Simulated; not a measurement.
# H interstitial in AlGaN₂

All numbers below come from DFT PBE, scalar-relativistic, plane waves, PAW. Run with 420 eV cutoff, 2×2×2 k-mesh, shifted by half a step, Gaussian smearing of 0.01 eV, collinear spin in charge 0 alone.

Host crystal, relaxed:

```
Al Ga N
1.0
     3.17222    0.00000    0.00000
    -1.58611    2.74722    0.00000
     0.00000    0.00000    5.14278
Al Ga N
1 1 2
Direct
  0.00000 0.00000 0.99930
  0.66667 0.33333 0.49727
  0.66667 0.33333 0.11166
  0.00000 0.00000 0.62817
```

Supercell of 36 atoms, rows in host cell vectors: 1 2 -1; 1 -1 -1; -2 -1 -1. Atoms relax at the host's cell, keeping the symmetry that the supercell leaves at the site. The cell is small, so energies carry finite-size errors of tenths of an eV. The host's Kohn–Sham gap is 2.69 eV. Atoms are taken from and returned to the elements' standard states. Charged cells are corrected for image charges with the computed static dielectric tensor (mean 9.7) and aligned with the host's potential at far atoms (alignment terms reach 0.09 eV). No band-filling term is added, and the Fermi level counts from the host's valence band top.

Defect: H interstitial at (0.250, 0.625, 0.833) of the host cell.

**Question.** What is the formation energy of the neutral defect?

**Answer.** 2.73 eV.

**Question.** Does the neutral defect carry a moment, and how do its surroundings relax?

**Answer.** It changes the cell's moment by 1.00 μB. The nearest neighbours before are 2 Al at 1.93 Å, 2 N at 2.02 Å, 1 N at 2.15 Å, 1 Al at 2.23 Å; after relaxation the atoms near the site are 3 Al at 1.98 Å, 3 N at 2.16 Å, 3 N at 2.34 Å; the largest move is 0.23 Å.

**Question.** Charges +1, 0, -1 were computed. Which is stable where in the gap?

**Answer.** Among the charges computed the stable one is +1 at the valence band top, changing to -1 at 1.57 eV. Other sites of the defect weren't tried. Levels between neighbouring charges: (+1/0) 1.90 eV, (0/-1) 1.24 eV.

Time and hardware: 8 of the runs behind this needed 1.9 s to 2.4 min of wall time each (median 18 s), on 1 to 4 threads of Arm Neoverse V1 (where recorded). Among them: PBE single point (36 atoms), 8.2 s on 4 threads; PBE relaxation (3 runs, 37 atoms), 61 s to 2.4 min each on 4 threads. Launch command of the longest: `dft run input.yaml --threads 4 --pin off --max-ram 6144MiB --backend cpu --events-out ev --progress --plain --runs-dir out`. The times give a sense of scale, and aren't a controlled comparison. Some machines were shared, and the program was a development build.
